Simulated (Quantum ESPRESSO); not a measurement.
# DyN under changes of volume

One of the cells (14.751 Å³/atom); the others are scaled copies at fixed shape and fractional positions:

```
Dy N
1.0
     0.00000    2.45250    2.45250
     2.45250    0.00000    2.45250
     2.45250    2.45250    0.00000
Dy N
1 1
Cartesian
  0.0000 0.0000 0.0000
  2.4525 2.4525 2.4525
```

| Quantity | Value |
| --- | --- |
| Program | Quantum ESPRESSO 7.5 |
| Functional | PBE |
| Potentials or basis | SSSP 1.3 efficiency PBE |
| Cutoff | 816 eV |
| Density cutoff | 6531 eV |
| k mesh | 9 × 9 × 9 |
| Occupations | fermi-dirac, width 0.05 eV |
| Spin | collinear spin, ferromagnetic start |
| Starting moments | [5.0, 0.0] μB |

```csv
volume (Å³/atom),energy over the lowest point (meV/atom),pressure (GPa)
13.866,17.97,8.4
14.161,5.86,4.7
14.456,0.10,1.6
14.751,0.00,-1.4
15.046,5.03,-4.0
15.341,?,?
15.636,28.36,-8.6
```

Task: What does the run at 15.341 Å³/atom give?

Result: Energy over the lowest point 14.63 meV/atom; pressure -6.5 GPa.

Worked out: A Birch-Murnaghan fit of order 3 (a polynomial in V^(-2/3)) to the other rows has its minimum at 14.61 Å³/atom with B0 = V·E''(V) = 145 GPa and B' = 4.3. It gives 14.63 meV/atom at 15.341 Å³/atom, against the run's 14.63, and -dE/dV = -6.4 GPa, against -6.5.

Energies are extrapolated to zero smearing.

Caveats: the magnetic or orbital state may not be the lowest; without U or exact exchange the f levels are misplaced, which can close gaps and shift moments and volumes.

Time and hardware: 7 timed runs behind this (PBE single point; inputs of 2 atoms) took 1.8 to 2.8 min of wall time each (median 2.4 min), on one thread of Arm Neoverse V1. Launch command: `OMP_NUM_THREADS=1 pw.x -in pw.in > pw.out`. The hosts were shared, so the times are rough.
